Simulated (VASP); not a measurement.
HgS:

```
CELL_PARAMETERS angstrom
4.14500 0.00000 0.00000
-2.07250 3.58968 0.00000
0.00000 0.00000 9.49600
ATOMIC_POSITIONS crystal
Hg 0.28020 0.28020 0.00000
Hg 0.00000 0.71980 0.33333
Hg 0.71980 0.00000 0.66667
S 0.51110 0.51110 0.50000
S 0.00000 0.48890 0.83333
S 0.48890 0.00000 0.16667
```

Measurements of this composition are mostly on another form, of space group No. 152.

Base run:

```yaml
Program: VASP 6.6.1
Functional: PBEsol
Potentials_or_basis: VASP PAW PBE potentials, release 64 (Hg, S)
Cutoff: 520 eV
k_mesh: 8 × 8 × 4
Occupations: gaussian, width 0.02 eV
Spin: no spin polarisation
```

Its results: band gap on the k mesh 1.37 eV, indirect (least direct gap 1.40 eV).

The run is repeated on the same cell with these changes: functional from PBEsol to PBE. What comes out?

Band gap on the k mesh 1.44 eV, indirect (least direct gap 1.47 eV).

Caveats: spin-orbit coupling is left out, which moves the levels of the heavy elements.

Wall times with 6 atoms in the input: PBE band structure, 3.1 min; PBEsol band structure, 3.2 min. They ran on 2 MPI ranks of Intel Xeon Platinum 8488C (Sapphire Rapids). Launch command: `mpirun -np 2 vasp_std > vasp.out`. This isn't a like-for-like benchmark. The hosts were shared, so the times are rough.
